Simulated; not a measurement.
Crystal: HgS.

```
CELL_PARAMETERS angstrom
0.00000 2.79076 2.79076
2.79076 0.00000 2.79076
2.79076 2.79076 0.00000
ATOMIC_POSITIONS crystal
Hg 0.00000 0.00000 0.00000
S 0.50000 0.50000 0.50000
```

Measurements of this composition are mostly on another form, of space group No. 152.

```yaml
Program: an electronic-structure code
Task: relaxation of cell and atoms
Functional: LDA
Potentials_or_basis: all-electron LAPW, scalar-relativistic
Basis_error_allowed: 0.001 eV/atom
k_mesh: 8 × 8 × 8
Occupations: fermi-dirac, width 0.05 eV
Spin: no spin polarisation
```

At the start: volume 21.74 Å³/atom.

Question: How do energy, volume and symmetry change on relaxing?

Answer: Over 6 steps the energy falls by 51.3 meV/atom and the volume is 19.66 Å³/atom (-9.6 %); space group Fm-3m (No. 225, to 0.05 Å).

Step by step:
| step | energy change (eV) | largest force (eV/Å) | volume (Å³) |
| --- | --- | --- | --- |
| 1 | 0.0000 | 0.0000 | 43.47 |
| 2 | -0.0718 | 0.0000 | 37.36 |
| 3 | -0.1013 | 0.0000 | 39.74 |
| 4 | -0.1025 | 0.0000 | 39.36 |
| 5 | -0.1026 | 0.0000 | 39.32 |
| 6 | -0.1026 | 0.0000 | 39.32 |

Final structure:
```cif
data_structure
_symmetry_space_group_name_H-M 'P 1'
_symmetry_Int_Tables_number 1
_cell_length_a 3.8168
_cell_length_b 3.8168
_cell_length_c 3.8168
_cell_angle_alpha 60.000
_cell_angle_beta 60.000
_cell_angle_gamma 60.000
_cell_volume 39.32
loop_
_atom_site_label
_atom_site_type_symbol
_atom_site_fract_x
_atom_site_fract_y
_atom_site_fract_z
_atom_site_occupancy
Hg1 Hg 0.00000 0.00000 0.00000 1
S1 S 0.50000 0.50000 0.50000 1
```

Cost: the LDA cell relaxation behind this (2 atoms in its input) took 25 s of wall time on one thread of AMD EPYC 7R43 (Zen 3), with a peak memory of 0.33 GiB. Launch command: `dft run input.yaml --threads 1 --pin off --max-ram 3072MiB --backend cpu --events-out ev --progress --plain --runs-dir out`. The host was shared with other jobs. The program was a development build.
